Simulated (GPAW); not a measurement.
# CdO (P1) in GPAW: notebook

The runs below take CdO through single point, optical spectrum, with GLLB-SC.

Everything below comes from runs of GPAW 26.7.0. Logs are shortened: lines on timing, memory, paths and dates and some standing lists are left out, and cuts for length are marked. The log counts tension as positive stress, the text compression.

## Step 1: The cell of the first run

The typed cell holds 4 atoms: a = 3.321 Å, b = 3.321 Å, c = 5.752 Å, α = 73.22°, β = 73.22°, γ = 60.00°.

## Step 2: Single point, GLLB-SC (a zone-boundary wave of random shape, sigma 0.25 Å)

The input, run.py:

```python
from ase import Atoms
from ase.dft.bandgap import bandgap
from ase.io import write
from gpaw import GPAW, PW

atoms = Atoms(['Cd', 'Cd', 'O', 'O'],
              cell=[[0.0, -2.34815, -2.34815],
                    [-2.34815, 0.0, -2.34815],
                    [2.34815, 2.34815, -4.6963]],
              scaled_positions=[[0.39189168, 0.50041257, 0.54542504],
                                [0.10810832, 0.99958743, 0.95457496],
                                [0.72992645, 0.67823547, 0.78101642],
                                [0.27007355, 0.32176453, 0.21898358]],
              pbc=True)

calc = GPAW(mode=PW(600),
            xc='GLLBSC',
            kpts={'size': (7, 7, 4), 'gamma': True},
            occupations={'name': 'fermi-dirac', 'width': 0.05},
            nbands=31,
            maxiter=120,
            txt='gpaw.txt')
atoms.calc = calc
energy = atoms.get_potential_energy()
calc.write('gs.gpw')
write('result.traj', atoms)
print('Fermi level:', round(calc.get_fermi_level(), 4), 'eV')
print(f'Gap: {bandgap(calc)[0]:.4f} eV, direct: {bandgap(calc, direct=True)[0]:.4f} eV')
```

Potentials or basis: the program's PAW data sets (release 1.2.1) made for this functional, pw.

Launch:

```bash
$ OMP_NUM_THREADS=1 python run.py
```

gpaw.txt:

```text
___ ___ ___ _ _ _
 |   |   |_  | | | |
 | | | | | . | | | |
 |__ |  _|___|_____|  26.7.0
 |___|_|

Input parameters:
  kpts: {gamma: True,
         size: (7, 7, 4)}
  maxiter: 120
  mode: {ecut: 600.0,
         name: pw}
  nbands: 31
  occupations: {name: fermi-dirac,
                width: 0.05}
  xc: GLLBSC

System changes: positions, numbers, cell, pbc, initial_charges, initial_magmoms

Initialize ...

species:
  Cd:
    name:    Cadmium
    Z:       48.0
    valence: 12
    core:    36
    charge:  0.0  # [|e|]
    compensation charges:
      type: gauss
      rc: 0.38  # [Å]
      lmax: 2
    cutoffs:
      filter: 2.12  # [Å]
      core: 2.62  # [Å]
    projectors
    | kind |    occ | energy [eV] | rcut [Å] |
    |------|--------|-------------|----------|
    |   5s |  2.000 |      -8.047 |    1.191 |
    |   5p |  0.000 |      -3.235 |    1.228 |
    |   4d | 10.000 |     -14.478 |    1.164 |
    |    s |        |      19.165 |    1.191 |
    |    p |        |      23.976 |    1.228 |
    |    d |        |      12.733 |    1.164 |

    Using partial waves for Cd as LCAO basis

  O:
    name:    Oxygen
    Z:       8.0
    valence: 6
    core:    2
    charge:  0.0  # [|e|]
    compensation charges:
      type: gauss
      rc: 0.21  # [Å]
      lmax: 2
    cutoffs:
      filter: 1.17  # [Å]
      core: 0.83  # [Å]
    projectors
    | kind |    occ | energy [eV] | rcut [Å] |
    |------|--------|-------------|----------|
    |   2s |  2.000 |     -28.986 |    0.688 |
    |   2p |  4.000 |     -13.358 |    0.598 |
    |    s |        |      -1.774 |    0.688 |
    |    p |        |      13.853 |    0.598 |
    |    d |        |       0.000 |    0.619 |

    Using partial waves for O as LCAO basis

Reference energy: -308271.379319  # eV

Spin-paired calculation

Convergence criteria:
 Maximum [total energy] change in last 3 cyles: 0.0005 eV / valence electron
 Maximum integral of absolute [dens]ity change: 0.0001 electrons / valence electron
 Maximum integral of absolute [eigenst]ate change: 4e-08 eV^2 / valence electron
 Maximum number of scf [iter]ations: 120
 (Square brackets indicate name in SCF output, whereas a 'c' in
 the SCF output indicates the quantity has converged.)

Symmetries present (total): 1

  ( 1  0  0)
  ( 0  1  0)
  ( 0  0  1)

196 k-points: 7 x 7 x 4 Monkhorst-Pack grid + [0.000000,0.000000,1/8]
99 k-points in the irreducible part of the Brillouin zone
       k-points in crystal coordinates                weights
   0:     0.00000000    0.00000000    0.00000000          1/196
   1:     0.00000000    0.00000000    0.25000000          2/196
   2:     0.00000000    0.00000000    0.50000000          1/196
   3:     0.00000000    0.14285714   -0.25000000          2/196
   4:     0.00000000    0.14285714    0.00000000          2/196
   5:     0.00000000    0.14285714    0.25000000          2/196
   6:     0.00000000    0.14285714    0.50000000          2/196
   7:     0.00000000    0.28571429   -0.25000000          2/196
   8:     0.00000000    0.28571429    0.00000000          2/196
   9:     0.00000000    0.28571429    0.25000000          2/196
          ...
  98:     0.42857143    0.42857143    0.50000000          2/196

Wave functions: Plane wave expansion
  Cutoff energy: 600.000 eV
  Number of coefficients (min, max): 1712, 1756
  Pulay-stress correction: 0.000000 eV/Ang^3 (de/decut=0.000000)
  Using FFTW library
  ScaLapack parameters: grid=1x1, blocksize=None
  Wavefunction extrapolation:
    Improved wavefunction reuse through dual PAW basis

Occupation numbers: Fermi-Dirac:
  width: 0.0500  # eV

Eigensolver
   Davidson(niter=2)

Densities:
  Coarse grid: 20*20*35 grid
  Fine grid: 40*40*70 grid
  Total Charge: 0.000000

Density mixing:
  Method: separate
  Backend: msr1
  Linear mixing parameter: 0.05
  old densities: 10
  Width of damping distribution: 1.1
  Damping of long wavelength oscillations: 20

Hamiltonian:
  XC and Coulomb potentials evaluated on a 40*40*70 grid
  Using the GLLBSC Exchange-Correlation functional
  External potential:
    NoExternalPotential

XC parameters: GLLBSC functional being used consists of
  -----------------------------------------------------------------------
  | Weight | Module     | Description                                   |
  -----------------------------------------------------------------------
  |  1.000 | SCREENING  | GGA_X_PBE_SOL with 2 nearest neighbor stencil |
  |  1.000 | RESPONSE   | eps=0.0500 eV                                 |
  |  1.000 | XC         | GGA_C_PBE_SOL with 2 nearest neighbor stencil |
  -----------------------------------------------------------------------

Number of atoms: 4
Number of atomic orbitals: 26
Number of bands in calculation: 31
Number of valence electrons: 36
Bands to converge: occupied

... initialized

Initializing position-dependent things.

Density initialized from atomic densities
Creating initial wave functions:
  26 bands from LCAO basis set
  5 bands from random numbers

       O

        Cd

         Cd
         O

Atomic positions and initial magnetic moments

Positions:
   0 Cd     0.105696    0.360519   -4.656744    ( 0.0000,  0.0000,  0.0000)
   1 Cd    -0.105696    1.987631   -7.084006    ( 0.0000,  0.0000,  0.0000)
   2 O      0.241345    0.119967   -6.974463    ( 0.0000,  0.0000,  0.0000)
   3 O     -0.241345   -0.119967   -2.418137    ( 0.0000,  0.0000,  0.0000)

Unit cell:
           periodic     x           y           z      points  spacing
  1. axis:    yes    0.000000   -2.348150   -2.348150    20     0.1416
  2. axis:    yes   -2.348150    0.000000   -2.348150    20     0.1416
  3. axis:    yes    2.348150    2.348150   -4.696300    35     0.1549

  Lengths:   3.320786   3.320786   5.751769
  Angles:   73.221345  73.221345  60.000000

Effective grid spacing dv^(1/3) = 0.1547

iter:   1   -23.010417
iter:   2   -20.306817   -0.92  -0.95
iter:   3   -14.958584   -1.07  -0.97
iter:   4   -14.845045   -1.86  -1.40
iter:   5   -14.860457   -2.59  -1.51
iter:   6   -15.199003   -1.80  -1.65
iter:   7   -14.825788   -2.50  -1.88
iter:   8   -14.645556   -3.28  -2.43
iter:   9   -14.784884   -3.95  -2.32
iter:  10   -14.788630   -4.57  -3.19
iter:  11   -14.762405   -5.00  -3.11
iter:  12   -14.760041   -5.74  -3.59
iter:  13   -14.763306c  -6.16  -3.58
iter:  14   -14.765283c  -6.68  -3.91
iter:  15   -14.765880c  -7.24  -4.41c
iter:  16   -14.766031c  -8.53c -5.06c

Converged after 16 iterations.

Dipole moment: (2.929433, 6.695805, -2.334292) |e|*Ang

Energy contributions relative to reference atoms: (reference = -308271.379319)

Kinetic:       +120.601430
Potential:     -104.791905
External:        +0.000000
XC:             -31.133490
Entropy (-ST):   -0.001979
Local:           +0.558924
SIC:             +0.000000
--------------------------
Free energy:    -14.767021
Extrapolated:   -14.766031

GLLBSC response reference energy: 4.53040 eV (from HOMO)

Showing only first 2 kpts
 Kpt  Band  Eigenvalues  Occupancy
  0    16      3.98303    2.00000
  0    17      4.41861    1.98050
  0    18      4.56688    1.67921
  0    19      9.86053    0.00000

  1    16      4.23551    1.99949
  1    17      4.50826    1.88830
  1    18      5.33614    0.00000
  1    19      8.96801    0.00000

Fermi level: 4.64965

No gap
No difference between direct/indirect transitions
Writing to gs.gpw (mode='')
```

stdout:

```text
Fermi level: 4.6496 eV
Gap: 0.0000 eV, direct: 0.0000 eV
```

It took 2.2 min on 1 thread of Arm Neoverse V1, shared host; peak memory 0.29 GiB.

What came out:

- Band gap on the k mesh, Kohn-Sham part alone: none (metal or under the smearing width)

Levels at points of the mesh, in eV from the Fermi level:
| k point | band 15 | band 16 | band 17 | band 18 | band 19 | band 20 | band 21 | band 22 |
| --- | --- | --- | --- | --- | --- | --- | --- | --- |
| (0.00, 0.00, 0.00) | -1.80 | -1.15 | -0.67 | -0.23 | -0.08 | 5.21 | 7.22 | 12.03 |
| (0.00, 0.00, 0.50) | -1.94 | -1.62 | -0.46 | -0.18 | 1.79 | 3.30 | 9.63 | 12.03 |

Caveat: a model potential gives levels but no total energy.

## Step 3: Optical spectrum, GLLB-SC (a zone-boundary wave of random shape, sigma 0.25 Å)

Edit run.py of step 2 so:

```diff
@@ -4,2 +4,3 @@
 from gpaw import GPAW, PW
+from gpaw.response.df import DielectricFunction
 
@@ -20,3 +21,4 @@
             nbands=31,
-            maxiter=120,
+            convergence={'density': 1e-06},
+            maxiter=75,
             txt='gpaw.txt')
@@ -28 +30,11 @@
 print(f'Gap: {bandgap(calc)[0]:.4f} eV, direct: {bandgap(calc, direct=True)[0]:.4f} eV')
+
+dense = calc.fixed_density(kpts={'size': (7, 7, 4), 'gamma': True},
+                           nbands=56, convergence={'bands': 50, 'eigenstates': 1e-7},
+                           update_fermi_level=True, txt='dense.txt')
+dense.write('dense.gpw', mode='all')
+
+df = DielectricFunction('dense.gpw', frequencies={'type': 'nonlinear', 'domega0': 0.05, 'omega2': 10},
+                        eta=0.05, ecut=60, nbands=50, rate='eta', txt='df.txt')
+for direction in ['x', 'y', 'z']:
+    df.get_dielectric_function(xc='RPA', direction=direction, filename=f'df_{direction}.csv')
```

Potentials or basis: the program's PAW data sets (release 1.2.1) made for this functional, pw.

Launch:

```bash
$ OMP_NUM_THREADS=1 python run.py
```

gpaw.txt:

```text
___ ___ ___ _ _ _
 |   |   |_  | | | |
 | | | | | . | | | |
 |__ |  _|___|_____|  26.7.0
 |___|_|

Input parameters:
  convergence: {density: 1e-06}
  kpts: {gamma: True,
         size: (7, 7, 4)}
  maxiter: 75
  mode: {ecut: 600.0,
         name: pw}
  nbands: 31
  occupations: {name: fermi-dirac,
                width: 0.05}
  xc: GLLBSC

System changes: positions, numbers, cell, pbc, initial_charges, initial_magmoms

Initialize ...

species:
  Cd:
    name:    Cadmium
    Z:       48.0
    valence: 12
    core:    36
    charge:  0.0  # [|e|]
    compensation charges:
      type: gauss
      rc: 0.38  # [Å]
      lmax: 2
    cutoffs:
      filter: 2.12  # [Å]
      core: 2.62  # [Å]
    projectors
    | kind |    occ | energy [eV] | rcut [Å] |
    |------|--------|-------------|----------|
    |   5s |  2.000 |      -8.047 |    1.191 |
    |   5p |  0.000 |      -3.235 |    1.228 |
    |   4d | 10.000 |     -14.478 |    1.164 |
    |    s |        |      19.165 |    1.191 |
    |    p |        |      23.976 |    1.228 |
    |    d |        |      12.733 |    1.164 |

    Using partial waves for Cd as LCAO basis

  O:
    name:    Oxygen
    Z:       8.0
    valence: 6
    core:    2
    charge:  0.0  # [|e|]
    compensation charges:
      type: gauss
      rc: 0.21  # [Å]
      lmax: 2
    cutoffs:
      filter: 1.17  # [Å]
      core: 0.83  # [Å]
    projectors
[... 83 lines left out ...]
  |  1.000 | RESPONSE   | eps=0.0500 eV                                 |
  |  1.000 | XC         | GGA_C_PBE_SOL with 2 nearest neighbor stencil |
  -----------------------------------------------------------------------

Number of atoms: 4
Number of atomic orbitals: 26
Number of bands in calculation: 31
Number of valence electrons: 36
Bands to converge: occupied

... initialized

Initializing position-dependent things.

Density initialized from atomic densities
Creating initial wave functions:
  26 bands from LCAO basis set
  5 bands from random numbers

       O

        Cd

         Cd
         O

Atomic positions and initial magnetic moments

Positions:
   0 Cd     0.105696    0.360519   -4.656744    ( 0.0000,  0.0000,  0.0000)
   1 Cd    -0.105696    1.987631   -7.084006    ( 0.0000,  0.0000,  0.0000)
   2 O      0.241345    0.119967   -6.974463    ( 0.0000,  0.0000,  0.0000)
   3 O     -0.241345   -0.119967   -2.418137    ( 0.0000,  0.0000,  0.0000)

Unit cell:
           periodic     x           y           z      points  spacing
  1. axis:    yes    0.000000   -2.348150   -2.348150    20     0.1416
  2. axis:    yes   -2.348150    0.000000   -2.348150    20     0.1416
  3. axis:    yes    2.348150    2.348150   -4.696300    35     0.1549

  Lengths:   3.320786   3.320786   5.751769
  Angles:   73.221345  73.221345  60.000000

Effective grid spacing dv^(1/3) = 0.1547

iter:   1   -23.010417
iter:   2   -20.306817   -0.92  -0.95
iter:   3   -14.958584   -1.07  -0.97
iter:   4   -14.845045   -1.86  -1.40
iter:   5   -14.860457   -2.59  -1.51
iter:   6   -15.199003   -1.80  -1.65
iter:   7   -14.825788   -2.50  -1.88
iter:   8   -14.645556   -3.28  -2.43
iter:   9   -14.784884   -3.95  -2.32
iter:  10   -14.788630   -4.57  -3.19
iter:  11   -14.762405   -5.00  -3.11
iter:  12   -14.760041   -5.74  -3.59
iter:  13   -14.763306c  -6.16  -3.58
iter:  14   -14.765283c  -6.68  -3.91
iter:  15   -14.765880c  -7.24  -4.41
iter:  16   -14.766031c  -8.53c -5.06
iter:  17   -14.765843c  -8.59c -5.28
iter:  18   -14.765983c  -9.20c -5.13
iter:  19   -14.766017c  -9.63c -6.01c

Converged after 19 iterations.

Dipole moment: (2.929443, 6.695819, -2.334375) |e|*Ang

Energy contributions relative to reference atoms: (reference = -308271.379319)

Kinetic:       +120.609501
Potential:     -104.799481
External:        +0.000000
XC:             -31.133949
Entropy (-ST):   -0.001979
Local:           +0.558903
SIC:             +0.000000
--------------------------
Free energy:    -14.767006
Extrapolated:   -14.766017

GLLBSC response reference energy: 4.53046 eV (from HOMO)

Showing only first 2 kpts
 Kpt  Band  Eigenvalues  Occupancy
  0    16      3.98304    2.00000
  0    17      4.41874    1.98051
  0    18      4.56703    1.67921
  0    19      9.86054    0.00000

  1    16      4.23575    1.99949
  1    17      4.50843    1.88826
  1    18      5.33609    0.00000
  1    19      8.96801    0.00000

Fermi level: 4.64980

No gap
No difference between direct/indirect transitions
Writing to gs.gpw (mode='')
```

It took 6.6 min on 1 thread of Arm Neoverse V1, shared host; peak memory 0.66 GiB.

What came out:

```yaml
Band_gap_on_the_k_mesh_Kohn-Sham_part_alone: none (metal or under the smearing width)
```

Dielectric function (mean over the directions given):
```
energy (eV)  real part  imaginary part
       0.25       5.50            0.39
       0.67       6.30            0.27
       1.15       4.68            1.89
       1.66       5.75            2.14
       2.18       5.93            1.76
       2.66       5.13            2.68
       3.17       4.44            2.94
       3.56       3.90            2.31
       4.03       4.56            2.98
       4.51       3.07            2.88
       5.01       2.93            2.65
       5.53       4.03            3.60
       6.07       2.06            3.14
       6.55       2.16            3.08
       6.87       1.68            2.42
       7.38       2.19            2.35
       7.90       2.39            3.03
       8.43       1.89            2.74
       8.89       1.51            2.52
       9.47       1.70            2.37
       9.76       1.60            2.58
      10.26       1.31            2.36
      10.78       1.34            2.56
      11.31       0.84            2.59
      11.85       0.98            2.03
      12.30       0.92            2.02
      12.77       0.97            2.29
      13.24       0.32            2.13
      13.72       0.49            1.69
      14.22       0.56            1.81
      14.73       0.42            1.80
      15.26       0.34            1.56
      15.80       0.31            1.55
      16.21       0.35            1.31
      16.78       0.27            1.23
      17.36       0.37            1.08
      17.96       0.34            0.92
      18.58       0.43            0.89
      19.22       0.51            0.84
      19.87       0.55            0.78
```

Caveat: the intraband term hangs on this k mesh; a model potential gives levels but no total energy; the long-wavelength limit can be off by several per cent where d states take part; response on these states lacks terms of the Hamiltonian; spectra need much finer meshes, so this one isn't converged; independent-particle spectra lack excitons.
